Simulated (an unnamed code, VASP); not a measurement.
**Two plane-wave programs on H**

```
H
1.0
     2.62348   -2.56690    0.00000
     2.62348    2.56690    0.00000
     0.00000    0.00000    4.14182
H
4
Direct
  0.95330 0.04670 0.06851
  0.45330 0.54670 0.43149
  0.54670 0.45330 0.56851
  0.04670 0.95330 0.93149
```

Alike in both runs: task single point; functional r2SCAN; k mesh 6 × 6 × 4; occupations gaussian, width 0.02 eV; no spin polarisation.

|  | VASP | unnamed code |
| --- | --- | --- |
| version | VASP 6.6.1 | unnamed code |
| potentials or method | VASP PAW PBE potentials, release 64 (H) | scalar-relativistic, plane waves, PAW |
| plane-wave cutoff (eV) | 520 | 500 |
| valence electrons in the cell | 4 | 4 |

```tsv
	VASP	unnamed code	unnamed code less VASP
gap on the k mesh at the Fermi level (eV)	10.10	10.09	-0.009
least direct gap on the mesh (eV)	10.71	10.70	-0.009
pressure (GPa)	-0.2	0.0	+0.17
rms of the force components (eV/Å)	0.015	0.018	+0.0029
```

Atom by atom the forces differ by 0.003 eV/Å (rms over components). The functional is the same, so the differences come from potentials, cutoffs and numerics.

Caveats: the PAW data sets were made with another functional, which shifts forces and pressure a little (VASP). r2SCAN opens gaps a little over a GGA but as a rule still falls short of measured ones. A k mesh can miss the band edges.
